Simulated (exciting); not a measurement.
Runs of exciting sodium on AgI. It takes space group Fm-3m (No. 225, cubic). Conventional cell: a = 6.169 Å, b = 6.169 Å, c = 6.169 Å, α = 90.00°, β = 90.00°, γ = 90.00°. I (site symmetry m-3m) is surrounded by 6 Ag at 3.08 Å. Ag (site symmetry m-3m) has 6 I at 3.08 Å as nearest neighbours. Measurements of this composition are mostly on another form, of space group No. 229.

```tsv
level	smearing	outputlevel	gap on the mesh (eV)
PBEsol	gaussian 0.05 eV	high	0.63
PBE	gaussian 0.02 eV	normal	(a)
LDA	gaussian 0.02 eV	normal	0.52
PBEsol	gaussian 0.05 eV	normal	0.63
```

Alike in all rows: task single point; potentials or basis all-electron LAPW+lo, shipped species files, valence relativity iora*; no spin polarisation; cell as given; k mesh 8 × 8 × 8; rgkmax 9.

Problem. Fill in the values left out.

Solution. (a) 0.73.

Caveats: spin-orbit coupling is left out, which moves the levels of the heavy elements.

A k mesh can miss the band edges, and the runs leave out spin-orbit coupling on Ag, I.

Wall times with 2 atoms in the input: PBEsol single point (2 runs), 1.9 min each; PBE single point, 1.9 min; LDA single point, 2.8 min. They ran on one thread of Arm Neoverse V2. The times give a sense of scale, and aren't a controlled comparison. The hosts were shared with other jobs, which can slow a run.
